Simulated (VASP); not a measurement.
PtS: electric field gradients with PBE

Crystal: PtS.

```
CELL_PARAMETERS angstrom
3.49446 0.00000 0.00000
0.00000 3.49446 0.00000
0.00000 0.00000 6.11629
ATOMIC_POSITIONS crystal
Pt 0.00000 0.50000 0.00000
Pt 0.50000 0.00000 0.50000
S 0.00000 0.00000 0.25000
S 0.00000 0.00000 0.75000
```

The cell comes from a database or a generator and needn't be the stable form of this composition.

```yaml
Program: VASP 6.6.1
Task: electric field gradients
Functional: PBE
Potentials_or_basis: VASP PAW PBE potentials, release 64 (Pt, S)
Cutoff: 520 eV
k_mesh: 8 × 8 × 5
Occupations: gaussian, width 0.02 eV
Spin: no spin polarisation
Further_INCAR_settings: ALGO = Normal; EDIFF = 1e-08
```

- Pressure: 2.3 GPa
- Band gap on the k mesh: 0.40 eV, direct

Stress tensor (GPa, compression positive):
```
2.36 0.00 0.00
0.00 2.36 0.00
0.00 0.00 2.03
```

Levels at points of the mesh, in eV from the valence-band top:
| k point | band 12 | band 13 | band 14 | band 15 | band 16 | band 17 | band 18 | band 19 | band 20 |
| --- | --- | --- | --- | --- | --- | --- | --- | --- | --- |
| (0.00, 0.00, 0.00) | -2.15 | -2.11 | -1.89 | -1.80 | -1.49 | 3.39 | 3.39 | 3.62 | 5.26 |
| (0.50, 0.00, 0.00) | -2.29 | -2.08 | -0.94 | -0.43 | -0.37 | 1.39 | 2.60 | 2.75 | 5.01 |
| (0.50, 0.50, 0.00) | -2.33 | -2.33 | -1.87 | 0.00 | 0.00 | 0.40 | 1.37 | 4.20 | 5.87 |

Electric field gradients, principal values (V/Å²):
| atom | Vxx | Vyy | Vzz |
| --- | --- | --- | --- |
| 1 Pt | -102.550 | -271.993 | 374.543 |
| 2 Pt | -102.550 | -271.993 | 374.543 |
| 3 S | -13.456 | -13.456 | 26.911 |
| 4 S | -13.456 | -13.456 | 26.911 |

It took 47 s on 1 thread of Intel(R) Xeon(R) Platinum 8488C (Sapphire Rapids), with other jobs on the host, peak memory 0.21 GiB.

Caveat: spin-orbit coupling is left out, which moves the levels of the heavy elements; an odd mesh through Γ misses points on the zone boundary, where band edges often lie. As with any semilocal functional, this PBE gap is likely too small.
